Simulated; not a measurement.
The system is NbRh.

```
Rh Nb
1.0
     2.84200    0.00000    0.00000
     0.00000    2.84200    0.00000
     0.00000    0.00000    3.80900
Rh Nb
1 1
Cartesian
  1.4210 1.4210 1.9045
  0.0000 0.0000 0.0000
```

```yaml
Program: an electronic-structure code
Task: relaxation of cell and atoms
Functional: LDA
Potentials_or_basis: built-in PAW
Cutoff: "420 eV (not typed: the program's choice for these potentials)"
k_mesh: 7 × 7 × 5
Occupations: fermi-dirac, width 0.05 eV
Spin: spin-orbit coupling, no magnetisation
```

At the start: volume 15.38 Å³/atom.

**Question.** How do energy, volume and symmetry change on relaxing?

**Answer.** It ends after 4 steps and the volume is 15.05 Å³/atom (-2.1 %); space group P4/mmm (No. 123, to 0.05 Å).

The path:
```
step  energy change (eV)  largest force (eV/Å)  volume (Å³)
   1              0.0000                0.0000        30.77
   2             -0.0127                0.0000        30.15
   3             -0.0128                0.0000        30.11
   4             -0.0126                0.0000        30.11
```

Final structure:
```
Rh Nb
1.0
     2.83091    0.00000    0.00000
     0.00000    2.83091    0.00000
     0.00000    0.00000    3.75671
Rh Nb
1 1
Direct
  0.50000 0.50000 0.50000
  0.00000 0.00000 0.00000
```

Caveat: the plane-wave basis is chosen anew once the cell has moved, so the energies of steps on either side of that aren't comparable; the PAW data sets come from PBE, with cores solved anew for the run's functional, which leaves a small shift of forces and pressure.

Timing: a run of the LDA cell relaxation with spin-orbit coupling behind this (2 atoms in its input) needed 47 s of wall time on one thread of Intel Xeon at 2.3 GHz, with a peak memory of 0.49 GiB. Launch command: `dft run input.yaml --threads 1 --pin off --max-ram 3584MiB --backend cpu --events-out ev --progress --plain --runs-dir out`. The host was shared with other jobs. The program was a development build.
